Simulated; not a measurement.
## BaO: from pressures at one cell to lattice constants

Space group Fm-3m (No. 225). a = 5.500 Å, b = 5.500 Å, c = 5.500 Å, α = 90.00°, β = 90.00°, γ = 90.00°
```tsv
atom	site	symmetry	x	y	z
Ba	4a	m-3m	0.0000	0.0000	0.0000
O	4b	m-3m	0.5000	0.0000	0.0000
```

The runs use the primitive cell with vectors (0.000, 2.750, 2.750), (2.750, 0.000, 2.750), (2.750, 2.750, 0.000) Å, to which the k mesh refers.

The cell is COD entry 5910030, as deposited and not checked against the literature; nothing was relaxed. It differs from other determinations.

No spin–orbit coupling, which matters for the heavy atoms here.

All-electron LAPW, scalar-relativistic.

Sampling and basis: a Γ-centred 9×9×9 k mesh, Fermi–Dirac smearing of 0.02 eV, basis error target 1 meV/atom, no spin polarisation.

With PBE, a Birch–Murnaghan fit over five volumes gives V0 = 21.65 Å³/atom, B0 = 69.1 GPa and B0′ = 4.56. At the listed cell (20.80 Å³/atom) the functionals give these pressures:

```
functional  P (GPa)
       PBE     3.03
       LDA    -2.85
    PBEsol    -0.41
    r²SCAN     1.92
```

Q: Taking the stiffness at this cell, B = B0 + B0′P = 82.9 GPa, to hold for all functionals, estimate each one's zero-pressure volume for this shape.

A: Murnaghan's form from the cell, V0 = V (1 − B0′P/B)^(−1/B0′), gives LDA 20.14, PBEsol 20.69, r²SCAN 21.31 Å³/atom, against 21.65 for PBE; in length, LDA -2.4 %, PBEsol -1.5 %, r²SCAN -0.5 % from PBE. Each functional's own stiffness differs, by 20 to 30 % at times, and the shifts of volume are uncertain by as much.

Q: A second LDA run at V/V(cell) = 1.04 gives -5.44 GPa. Use both LDA points to improve its estimate.

A: The mean modulus over that step is −ΔP/Δln V = 66 GPa. A Murnaghan curve with the same B0′ through both points has B0 = 85 GPa and V0 = 20.05 Å³/atom, which replaces the first estimate of 20.14.

Q: A second PBEsol run at V/V(cell) = 1.04 gives -3.13 GPa. Use both PBEsol points to improve its estimate.

A: The mean modulus over that step is −ΔP/Δln V = 69 GPa. A Murnaghan curve with the same B0′ through both points has B0 = 77 GPa and V0 = 20.68 Å³/atom, which confirms the first estimate of 20.69.

Cost: 10 timed runs behind this (inputs of 2 atoms) took 3.9 to 21 s of wall time each (median 9.2 s), on one thread (processor not recorded). The program was a development build.
